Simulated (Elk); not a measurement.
**MnPd (P4/mmm): Kerr rotation and ellipticity**

```
Mn Pd
1.0
     2.87700    0.00000    0.00000
     0.00000    2.87700    0.00000
     0.00000    0.00000    3.58500
Mn Pd
1 1
Direct
  0.00000 0.00000 0.00000
  0.50000 0.50000 0.50000
```

Geometry: a structure as deposited in COD; nothing is relaxed.

Functional, mesh and filling: LDA, 9×9×7 k mesh, Fermi–Dirac smearing of 0.1 eV. Elk is version 11.2.3 with local patches, all-electron APW+lo. Site moments are integrated in spheres about the atoms. Seed fields start moments on Mn1↑, Pd2↑.

Spin–orbit coupling is on, with moments along z. The ground state is converged again, to looser thresholds, on a 13×13×11 mesh, where the moments are read and the optical conductivity of independent particles is summed with a Lorentzian width of 0.3 eV and a Drude term of the same width. θ + iε = −σxy/(σxx √(1 + 4πiσxx/ω)) for light along z, polarised along x, and the spin magnetisation along +z, which has the majority spins' angular momentum along −z.

| ħω (eV) | rotation θ (°) | ellipticity ε (°) | Re σxx (10¹⁵ s⁻¹) | ω Im σxy (10³⁰ s⁻²) |
| --- | --- | --- | --- | --- |
| 0.50 | -0.005 | +0.096 | 5.82 | +0.045 |
| 0.80 | -0.092 | +0.194 | 4.46 | +0.118 |
| 1.10 | -0.246 | +0.184 | 4.13 | +0.214 |
| 1.40 | -0.346 | +0.061 | 4.03 | +0.287 |
| 1.70 | -0.376 | -0.045 | 3.94 | +0.323 |
| 2.00 | -0.350 | -0.226 | 4.12 | +0.388 |
| 2.29 | -0.231 | -0.316 | 4.44 | +0.391 |
| 2.59 | -0.065 | -0.394 | 4.65 | +0.290 |
| 2.89 | +0.109 | -0.343 | 4.72 | +0.058 |
| 3.19 | +0.261 | -0.256 | 4.92 | -0.219 |
| 3.49 | +0.405 | -0.067 | 5.03 | -0.644 |
| 3.79 | +0.392 | +0.204 | 4.78 | -0.745 |
| 4.09 | +0.310 | +0.491 | 4.43 | -0.591 |
| 4.39 | -0.097 | +0.711 | 4.22 | +0.105 |
| 4.69 | -0.527 | +0.519 | 4.11 | +0.911 |
| 4.99 | -0.621 | +0.190 | 3.83 | +1.084 |
| 5.29 | -0.570 | -0.027 | 3.47 | +0.885 |
| 5.59 | -0.500 | -0.142 | 3.17 | +0.676 |
| 5.89 | -0.428 | -0.247 | 2.87 | +0.470 |
| 6.19 | -0.318 | -0.339 | 2.67 | +0.276 |
| 6.49 | -0.197 | -0.324 | 2.55 | +0.137 |
| 6.78 | -0.077 | -0.320 | 2.40 | +0.013 |

Task: What spin and orbital moments go with this spectrum?

Result: Site moments (μB): Mn1 3.74, Pd2 0.35. Cell moment 4.26 μB. Orbital moments in the spheres (μB, signed like the spin moments): Mn1 +0.009, Pd2 +0.027.

Elk makes no search for lower states. An unnamed-code run of the same cell ends with similar spin moments, but no second code checked the orbital moments or the optical spectrum, which moves with the basis, the empty states and the mesh. The magnetic state is the one that this cell and start allow. It needn't be the compound's measured order, which may need a larger cell or be absent.

The Elk run behind this (2 atoms in its input) took 6 min of wall time on 2 threads of Arm Neoverse N1. Command: `OMP_NUM_THREADS=2 elk`. The host was shared with other jobs, which can slow a run.
